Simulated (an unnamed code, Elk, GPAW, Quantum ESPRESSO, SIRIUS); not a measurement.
Equation of state of W under PBEsol

Symmetry: Fm-3m, No. 225, cubic system. The conventional cell has a = 4.060 Å, b = 4.060 Å, c = 4.060 Å, α = 90.00°, β = 90.00°, γ = 90.00°. W (site symmetry m-3m) is surrounded by 12 W at 2.87 Å.

This isn't the form of W at room conditions, which is bcc.

The cell was scaled at fixed shape and fractions and run with SIRIUS, all-electron FP-LAPW, apw+lo standard; PBEsol, k mesh 11 × 11 × 11 on the cell of 1 atom, fermi-dirac occupations of 0.05 eV, no spin polarisation, no spin-orbit coupling. Energies are those that the program minimises, any entropy of the smearing included. For a metal such a mesh isn't converged to the digits shown.

```csv
V (Å³/atom),energy over the lowest row (meV/atom)
15.7270,4.25
16.0616,0.00
16.3962,8.89
16.7309,29.68
17.0655,61.30
17.4001,?
17.7347,152.28
```

Task: Fit the third-order Birch-Murnaghan form, give V0, B0 and B′, and predict the energy left open.

Result: With y = (V0/V)^(2/3), E = E0 + (9 V0 B0/16) [(y - 1)³ B′ + (y - 1)² (6 - 4y)]. Least squares through the rows shown give V0 = 15.9977 Å³/atom, E0 = -0.28 meV, B0 = 308.5 GPa (1 eV/Å³ = 160.218 GPa) and B′ = 4.06, with a largest miss of 0.06 meV. At V = 17.4001 the form with these constants gives 102.41 meV; the run gave 102.51 meV an atom. Other set-ups at this level, from all their volumes (Å³/atom, GPa): Elk, all-electron APW+lo, large basis: V0 16.001, B0 312; GPAW, PAW data sets generated for this functional: V0 15.980, B0 314.4; the unnamed code, all-electron LAPW, scalar-relativistic: V0 16.001, B0 312.3; Quantum ESPRESSO, GBRV 1.5 PBEsol: V0 16.011, B0 315.5.

Wall time of the runs: PBEsol equation of state in the unnamed code, 50 s on one thread. They ran on various AMD EPYC and Arm Neoverse processors. Each time covers all that its run computed. The hosts were shared, so the times are rough. The unnamed code was a development build. The version of Quantum ESPRESSO was 7.5.
